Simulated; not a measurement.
The calculation used an electronic-structure code, DFT PBE, scalar-relativistic, plane waves, PAW. Settings: cutoff 420 eV, Γ-centred meshes spaced at most about 0.3 Å⁻¹, and about 0.25 Å⁻¹ or finer for metals (2π included), Gaussian smearing. No spin polarisation.

Each guess is relaxed in cell and atoms at zero pressure, on a coarse mesh first where it starts far from rest and then on a converged one. The steps can't lower the symmetry of the start, but it can rise. Energies are static (0 K, no zero-point motion).

Two unrelaxed guesses for In₂Au:

A.

```
In Au
1.0
     5.60963    0.00000    0.00000
     0.00000    5.60963    0.00000
     0.00000    0.00000    4.82148
In Au
2 1
Direct
  0.00000 0.50000 0.00000
  0.50000 0.00000 0.00000
  0.50000 0.50000 0.00000
```

B.

```
In Au
1.0
     0.00000    3.49178    3.49178
     3.49178    0.00000    3.49178
     3.49178    3.49178    0.00000
In Au
2 1
Direct
  0.50000 0.50000 0.50000
  0.25000 0.25000 0.25000
  0.75000 0.75000 0.75000
```

**Question.** Where do they end, and which end is lower?

**Answer.** B ends lower, by 101 meV/atom. A: P4/mmm at 50.6 Å³/atom → P4/mmm at 31.2 Å³/atom; B: F-43m at 28.4 Å³/atom → F-43m at 26.1 Å³/atom. Counting all near atoms (those within 1.25 times the shortest distance at each site; a plus sign parts nearer from farther groups; a slash parts the counts of unlike sites), the end of A has In 2+2, Au 4+2 and the end of B has In 8/4+6, Au 4+6. End of A. Conventional cell: a = 5.452 Å, c = 3.152 Å. In has 2 Au at 2.73 Å and 2 In at 3.15 Å; Au has 4 In at 2.73 Å and 2 Au at 3.15 Å. End of B. Conventional cell: a = 6.794 Å. In on its first site has 4 Au at 2.94 Å and 4 In at 2.94 Å; In on its second site has 4 In at 2.94 Å and 6 Au at 3.40 Å; around Au lie 4 In at 2.94 Å and 6 In at 3.40 Å.

Ends held by symmetry can be saddle points. Neither end is the lowest form computed: that has the fluorite type, space group Fm-3m (No. 225), is reached from a cell as deposited in COD and lies 255 meV/atom below the better end. These runs have no spin–orbit coupling, which can matter for Au. Some structure types and database cells were kept out of the candidates from the start, so a known form may be missing.
